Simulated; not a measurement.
# CaSe: one input, then a changed one

The cell is COD entry 1010880, as deposited and not checked against the literature; nothing was relaxed. It is an old determination, and later ones may differ. The listed cell was then made from it by scaling, straining or moving an atom.

First run: DFT, PBE, PAW with the program's default frozen-core files, scalar-relativistic.

Command: `dft run input.yaml --threads 1 --pin off --max-ram 2048MiB --backend cpu --events-out ev --progress --plain --runs-dir out` The run took 2.7 s on 1 thread of Arm Neoverse V1 (shared host).

```yaml
crystal:
  lattice:
    - [0.0, 2.9311584894, 2.9311584894]
    - [2.9311584894, 0.0, 2.9311584894]
    - [2.9311584894, 2.9311584894, 0.0]
  atoms:
    - { symbol: Ca, position: [0.0, 0.0, 0.0] }
    - { symbol: Se, position: [0.5, 0.5, 0.5] }
kpoints:
  mp_grid: { grid: [7, 7, 7] }
scf:
  occupations: { method: fermi_dirac, width: 0.02 }
hamiltonian:
  xc: pbe
  pseudopotentials: { kind: paw }
output:
  forces: true
  stress: true
  eigenvalues: true
  efg: { contact_densities: true }
```

Result: converged; pressure 2.57 GPa; gap on the k mesh 2.03 eV (the mesh can miss the band edges); 6 SCF iterations.

The input is then changed:

```diff
@@ -8,10 +8,12 @@
     - { symbol: Se, position: [0.5, 0.5, 0.5] }
 kpoints:
-  mp_grid: { grid: [7, 7, 7] }
+  mp_grid: { grid: [5, 5, 5] }
 scf:
   occupations: { method: fermi_dirac, width: 0.02 }
+  eigensolver: { kind: davidson }
 hamiltonian:
   xc: pbe
   pseudopotentials: { kind: paw }
+  dispersion: d3bjatm
 output:
   forces: true
@@ -19,3 +21,9 @@
   eigenvalues: true
   efg: { contact_densities: true }
+  write_density: true
+  write_potential: true
+  elf: true
+  volumetric_format: npy
+basis:
+  precision: f64
```

What does the second run give?

It converged; pressure 0.46 GPa; gap on the k mesh 2.09 eV (the mesh can miss the band edges); 6 SCF iterations.
